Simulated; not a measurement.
## TaRu: single point with PBE

TaRu:

```
Ta Ru
1.0
     3.18700    0.00000    0.00000
     0.00000    3.18700    0.00000
     0.00000    0.00000    3.18700
Ta Ru
1 1
Direct
  0.50000 0.50000 0.50000
  0.00000 0.00000 0.00000
```

```
Program             : unnamed code
Task                : single point
Functional          : PBE
Potentials or basis : built-in PAW
Cutoff              : 420 eV (not typed: the program's choice for these potentials)
k mesh              : 8 × 8 × 8
Occupations         : gaussian, width 0.018 eV
Spin                : no spin polarisation
```

The pressure is -2.9 GPa. The band gap on the k mesh is none (metal or under the smearing width).

Levels at points of the mesh, in eV from the Fermi level:
```tsv
k point	band 12	band 13	band 14	band 15	band 16	band 17	band 18	band 19
(0.00, 0.00, 0.00)	-2.34	-2.34	-2.34	0.99	0.99	3.98	3.98	3.98
(0.00, 0.00, -0.50)	-2.34	-2.34	-2.32	-1.37	-0.02	-0.02	0.79	2.26
(0.00, -0.50, -0.50)	-4.00	-0.35	0.09	0.50	0.50	1.59	4.02	4.25
(-0.50, -0.50, -0.50)	-2.92	-2.92	-2.92	-0.27	-0.27	4.19	4.19	6.95
```

It took 0.84 s on 2 threads of Arm Neoverse V1 (shared host), peak memory 0.3 GiB.

Spin-orbit coupling is left out, which matters for the levels of Ta.
